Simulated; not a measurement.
How much do the gradients of Li₄H₃ClO₃ depend on the method?

Cell: a Materials Project structure (computed, not necessarily an observed phase), taken as it stands.

Space group P2_1/m (No. 11); a = 5.5116, b = 7.5525, c = 6.3384 Å, β = 94.38°.

| site | Wyckoff | site symmetry | x | y | z |
| --- | --- | --- | --- | --- | --- |
| Li1 | 2e | m | 0.9281 | 0.7500 | 0.0822 |
| Li3 | 2e | m | 0.6095 | 0.7500 | 0.3317 |
| Li5 | 4f | 1 | 0.3533 | 0.5155 | 0.1431 |
| H9 | 2e | m | 0.1786 | 0.7500 | 0.3810 |
| H11 | 4f | 1 | 0.1917 | 0.5358 | 0.7716 |
| Cl | 2e | m | 0.8218 | 0.7500 | 0.6824 |
| O17 | 2e | m | 0.2517 | 0.7500 | 0.2459 |
| O19 | 4f | 1 | 0.7106 | 0.5549 | 0.1530 |

One atom of each set is listed.

First run. Computed with an electronic-structure code: DFT, PBE, plane waves and PAW, scalar-relativistic, 420 eV cutoff, Γ-centred 4×3×4 k-points, Fermi–Dirac smearing 0.02 eV.

```csv
site,V_zz (10²¹ V/m²),η
Li1,0.22,0.26
Li3,0.098,0.29
Li5,0.19,0.72
H9,4.29,0.02
H11,4.25,0.00
Cl,1.61,0.26
O17,13.13,0.05
O19,12.82,0.07
```

Second run. The same atoms and settings, except that the functional is r2SCAN and the cutoff is 500 eV.

(1) What does the second run give?

Results:

(1) 

| site | V_zz | η | change of V_zz |
| --- | --- | --- | --- |
| Li1 | 0.22 | 0.27 | 0.00 |
| Li3 | 0.096 | 0.34 | 0.00 |
| Li5 | 0.18 | 0.72 | -0.01 |
| H9 | 4.22 | 0.02 | -0.07 |
| H11 | 4.19 | 0.00 | -0.06 |
| Cl | 1.48 | 0.31 | -0.13 |
| O17 | 13.69 | 0.04 | +0.56 |
| O19 | 13.31 | 0.07 | +0.49 |

The largest change of V_zz is on O17, from 13.13 to 13.69. In per cent, |V_zz| changes by -2 on H, -8 on Cl, +4 on O (all sites that start above 0.5).

With these PAW files V_zz is typically within 2 to 3 % of all-electron values, but misses above 10 % occur on Li.
For the second run: The largest force is 0.5 eV/Å, so the atoms aren't at the calculated equilibrium and relaxing them would move these values.

Run times: of two timed runs behind this (inputs of 22 atoms), the shorter needed 34 s of wall time and the longer 67 s, on one thread of Arm Neoverse V1. Launch command: `dft run input.yaml --threads 1 --pin off --max-ram 2560MiB --backend cpu --events-out ev --progress --plain --runs-dir out`. The hosts were shared, and the program was a development build.
